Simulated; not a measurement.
# Strain and the gap of AlGaP2 (P-4m2)

A 4-atom cell of AlGaP2 (P-4m2) from a materials database, relaxed with r2SCAN in a PAW code. The symmetry is P-4m2 (No. 115, tetragonal); a = 3.868 Å, c = 5.459 Å in the conventional setting, 20.42 Å³ an atom. Al has 4 P at 2.37 Å; Ga has 4 P at 2.37 Å; P has 2 Al at 2.37 Å and 2 Ga at 2.37 Å.

The axes x, y and z are those of this cell:
```
Al Ga P
1.0
     3.86789    0.00000    0.00000
     0.00000    3.86789    0.00000
     0.00000    0.00000    5.45871
Al Ga P
1 1 2
Direct
  0.50000 0.50000 0.50000
  0.00000 0.00000 0.00000
  0.00000 0.50000 0.25019
  0.50000 0.00000 0.74981
```

Unstrained: The PBE gap is indirect, 1.604 eV (Γ to Γ–M (0.93 of the way from Γ)), below the direct gap of 1.681 eV at Γ–Z (0.10 of the way from Γ). The r2SCAN gap is indirect, 1.887 eV (Γ to Γ–M (0.93 of the way from Γ)), below the direct gap of 1.978 eV at Γ. HSE06 gives an indirect gap of 2.291 eV, from Γ to Γ–M (0.93 of the way from Γ); the least direct gap is 2.354 eV at Γ. Meshes: PBE 6×6×6, r2SCAN 6×6×6, HSE06 4×4×4. Strains are changes of length per length. After each strain the atoms were relaxed again with r2SCAN within the symmetry that the strain leaves, so tilts or polar shifts that break it weren't tested; points keep the names that they have in the unstrained zone. Calculated for a static, non-magnetic cell.

Changes of the least gap in eV (an overlap counts as a negative gap):
```csv
strain,volume change (%),space group,PBE,r2SCAN,HSE06,"energy rise, r2SCAN (meV/atom)"
uniaxial -5.29 % along z,-5.3,P-4m2,-0.390,-0.404,-0.424,25.6
"biaxial -2.83 % in x and y, z held",-5.6,P-4m2,-0.232,-0.233,-0.236,22.3
uniaxial -2.8 % along x,-2.8,Pmm2,-0.240,-0.246,-0.260,9.0
"epitaxial +3.37 % in the xy plane, free normal strain -3.19 %",+3.4,P-4m2,-0.372,-0.393,-0.395,19.5
```

Uniaxial -5.29 % along z, other directions held. HSE06: the gap goes from 2.291 to 1.867 eV (-0.424 eV); the edges go from Γ → Γ–M (0.93) to Γ → Γ–Z (0.24); with r2SCAN the top three valence levels at Γ, grouped 2+1 from the top over 37 meV, become 1+2 over 206 meV. Stress change with r2SCAN, compression positive: xx +4.12, yy +4.12, zz +7.68 GPa.

Biaxial -2.83 % in x and y, z held. HSE06: the gap goes from 2.291 to 2.055 eV (-0.236 eV); with r2SCAN the top three valence levels at Γ, grouped 2+1 from the top over 37 meV, become 2+1 over 208 meV. Stress change with r2SCAN, compression positive: xx +6.52, yy +6.52, zz +4.23 GPa.

Uniaxial -2.8 % along x, other directions held. HSE06: the gap goes from 2.291 to 2.031 eV (-0.260 eV); the edges go from Γ → Γ–M (0.93) to Γ → M; with r2SCAN the top three valence levels at Γ, grouped 2+1 from the top over 37 meV, become 1+1+1 over 259 meV. Stress change with r2SCAN, compression positive: xx +5.14, yy +0.99, zz +1.92 GPa.

Epitaxial +3.37 % in the xy plane, free normal strain -3.19 %. HSE06: the gap goes from 2.291 to 1.896 eV (-0.395 eV); the edges go from Γ → Γ–M (0.93) to Γ → Γ–Z (0.24); with r2SCAN the top three valence levels at Γ, grouped 2+1 from the top over 37 meV, become 1+2 over 263 meV. Stress change with r2SCAN, compression positive: xx -4.40, yy -4.40, zz 0.00 GPa.

Where an edge lies off the special points, it is a point of the mesh or the k point where a search put PBE's edge or least direct gap, reused for the other functionals, whose own edges may lie a little apart.

The meshes of the hybrids are coarse, so their gaps aren't converged to the digits shown.

The splittings at Γ are without spin-orbit coupling, which regroups them where it is of like size or larger.

Wall-clock times with 4 atoms in the input: PBE single point (5 runs), 1.5 to 2.5 s each; r2SCAN single point (5 runs), 3.1 to 4.5 s each; HSE06 single point (5 runs), 25 to 32 s each. They ran on 4 threads of Intel Xeon Platinum 8488C (Sapphire Rapids). Launch command: `dft run input.yaml --threads 4 --pin off --max-ram 4608MiB --backend cpu --events-out ev --progress --plain --runs-dir out`. This isn't a like-for-like benchmark. The hosts were shared, so the times are rough. The program was a development build.
